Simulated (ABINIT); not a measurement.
BaFeO3:

```
CELL_PARAMETERS angstrom
4.02000 0.00000 0.00000
0.00000 4.02000 0.00000
0.00000 0.00000 4.02000
ATOMIC_POSITIONS crystal
Ba 0.00000 0.00000 0.00000
Fe 0.50000 0.50000 0.50000
O 0.50000 0.00000 0.50000
O 0.00000 0.50000 0.50000
O 0.50000 0.50000 0.00000
```

Base run:

```yaml
Program: ABINIT 10.8.3 (patched build)
Functional: PBEsol
Potentials_or_basis: JTH PAW PBE v2.0
Cutoff: 707 eV
k_mesh: 7 × 7 × 7
Occupations: fermi-dirac, width 0.05 eV
Spin: collinear spin, ferromagnetic start
Starting_moments: "[0.0, 3.0, 0.0, 0.0, 0.0] μB"
```

Its results: band gap on the k mesh none (metal or under the smearing width); pressure -11.5 GPa; net moment 3.86 μB per cell; site moments Ba +0.01; Fe +3.16; O +0.16 μB.

Q: The run is repeated on the same cell with these changes: functional from PBEsol to PBE. What comes out?

A: Band gap on the k mesh none (metal or under the smearing width); pressure -5.3 GPa; net moment 3.86 μB per cell; site moments Ba +0.01; Fe +3.18; O +0.16 μB.

PBE binds less tightly than PBEsol, so the same cell stands under more pressure.

Caveats: this set's barium file shifts pressures by 1.5 GPa and gaps by 0.1 eV against other sets; a cell with one magnetic atom can't hold antiferromagnetic order, which such compounds often take; semilocal functionals often make such compounds metallic where correlation or magnetic order opens a gap, which also shifts bond lengths; the PAW data sets were made with another functional, which shifts forces and pressure a little (some runs).

Wall time of the runs with 5 atoms in the input: PBE single point, 3.9 min; PBEsol single point, 5.6 min. They ran on one thread of Arm Neoverse V2. Launch command: `abinit run.abi > log 2>&1`. The times give a sense of scale, and aren't a controlled comparison. The hosts were shared with other jobs, which can slow a run.
